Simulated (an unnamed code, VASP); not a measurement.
**Ta2H in VASP and in the unnamed code**

The input INCAR:

```
ALGO     = Normal         # electronic algorithm
EDIFF    = 1E-7           # SCF threshold, eV
ENCUT    = 520            # plane-wave cutoff, eV
GGA      = PE             # functional
ISIF     = 2              # what is computed and relaxed
ISMEAR   = -1             # smearing method
LASPH    = True           # aspherical terms in the spheres
LCHARG   = True           # write CHGCAR
LELF     = True           # ELF
LREAL    = False          # projectors in reciprocal space
LVHAR    = True         
LWAVE    = False          # write WAVECAR
NBANDS   = 18             # bands
NELM     = 100            # most SCF steps
PREC     = Accurate       # precision mode
SIGMA    = 0.05           # smearing width, eV
```

KPOINTS

```
k-points
0
Gamma
  10 10 6
```

Contents of POSCAR:

```
Ta2H
1.0
    1.7204951073     -2.3714690318      0.0000000000
    1.7204951073      2.3714690318      0.0000000000
    0.0000000000      0.0000000000      4.7585693900
Ta H
2 1
Direct
    0.5043910000     -0.0043220000      0.7427820000
   -0.0330270000      0.4775210000      0.2653760000
   -0.0044960000     -0.0106410000     -0.0015790000
```

Contents of input.yaml:

```yaml
crystal:
  lattice:
    - [1.7204951073, -2.3714690318, 0.0]
    - [1.7204951073, 2.3714690318, 0.0]
    - [0.0, 0.0, 4.75856939]
  atoms:
    - { symbol: Ta, position: [0.504391, -0.004322, 0.742782] }
    - { symbol: Ta, position: [-0.033027, 0.477521, 0.265376] }
    - { symbol: H, position: [-0.004496, -0.010641, -0.001579] }
hamiltonian:
  xc: pbe
  pseudopotentials: { kind: paw }
kpoints:
  mp_grid: { grid: [10, 10, 6] }
scf:
  occupations: { method: fermi_dirac, width: 0.05 }
output:
  forces: true
  stress: true
  eigenvalues: true
```

Change from the starting cell: atoms moved at random, drawn with an rms of 0.05 Å.

Alike in both runs: task single point; functional PBE; k mesh 10 × 10 × 6; occupations fermi-dirac, width 0.05 eV; no spin polarisation.

|  | VASP | unnamed code |
| --- | --- | --- |
| version | VASP 6.6.1 | unnamed code |
| potentials or method | VASP PAW PBE potentials, release 64 (Ta_pv, H) | unnamed-code PAW |
| plane-wave cutoff (eV) | 520 | 420 |
| valence electrons in the cell | 23 | 27 |

The unnamed code gave:

| Item | Value |
| --- | --- |
| gap on the k mesh at the Fermi level (eV) | none |
| pressure (GPa) | 2.4 |
| largest component of the traceless stress (GPa) | 1.40 |
| rms of the force components (eV/Å) | 0.389 |

Q: Which values does VASP return?

A: gap on the k mesh at the Fermi level (eV): none; pressure (GPa): 2.5; largest component of the traceless stress (GPa): 1.43; rms of the force components (eV/Å): 0.391.

Atom by atom the forces differ by 0.007 eV/Å (rms over components). A gap of «none» marks a metal or a gap that the smearing closes. The two sets of potentials don't hold the same shells in valence.

Spin-orbit coupling is left out, which matters for the levels of Ta.

Time and hardware:

- unnamed code: 6.9 s of wall time on 2 threads of an Intel Xeon at 2.7 GHz, started by `dft run input.yaml --threads 2 --pin off --max-ram 5120MiB --backend cpu --events-out ev --progress --plain --runs-dir out`.

Each time is that of a single run on a shared host, so it is rough. A run may also have computed things that aren't shown. The unnamed code was a development build.
